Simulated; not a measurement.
**LuSe under changes of volume**

One of the cells (21.671 Å³/atom); the others are scaled copies at fixed shape and fractional positions:

```xyz
2
Lattice="0.0000 2.7880 2.7880 2.7880 0.0000 2.7880 2.7880 2.7880 0.0000" Properties=species:S:1:pos:R:3 pbc="T T T"
Lu    0.0000    0.0000    0.0000
Se    2.7880    2.7880    2.7880
```

* Program: an electronic-structure code
* Functional: PBE
* Potentials or basis: built-in PAW
* Cutoff: 420 eV (not typed: the program's choice for these potentials)
* k mesh: 8 × 8 × 8
* Occupations: fermi-dirac, width 0.05 eV
* Spin: no spin polarisation

```csv
volume (Å³/atom),energy over the lowest point (meV/atom),pressure (GPa)
20.371,58.67,9.9
20.804,35.20,7.4
21.238,?,?
21.671,7.05,3.1
22.104,1.17,1.3
22.538,0.00,-0.3
22.971,2.91,-1.8
```

Task: What does the run at 21.238 Å³/atom give?

Result: Energy over the lowest point 18.21 meV/atom; pressure 5.2 GPa.

Worked out: A Birch-Murnaghan fit of order 3 (a polynomial in V^(-2/3)) to the other rows has its minimum at 22.44 Å³/atom with B0 = V·E''(V) = 82 GPa and B' = 4.8. It gives 18.18 meV/atom at 21.238 Å³/atom, against the run's 18.21, and -dE/dV = 5.2 GPa, against 5.2.

Energies are extrapolated to zero smearing.

Time and hardware: 7 timed runs behind this (PBE single point; inputs of 2 atoms) took 0.93 to 0.97 s of wall time each (median 0.96 s), on 2 threads of AMD EPYC 7B13 (Zen 3). Launch command: `dft run input.yaml --threads 2 --pin off --max-ram 5120MiB --backend cpu --events-out ev --progress --plain --runs-dir out`. The hosts were shared, and the program was a development build.
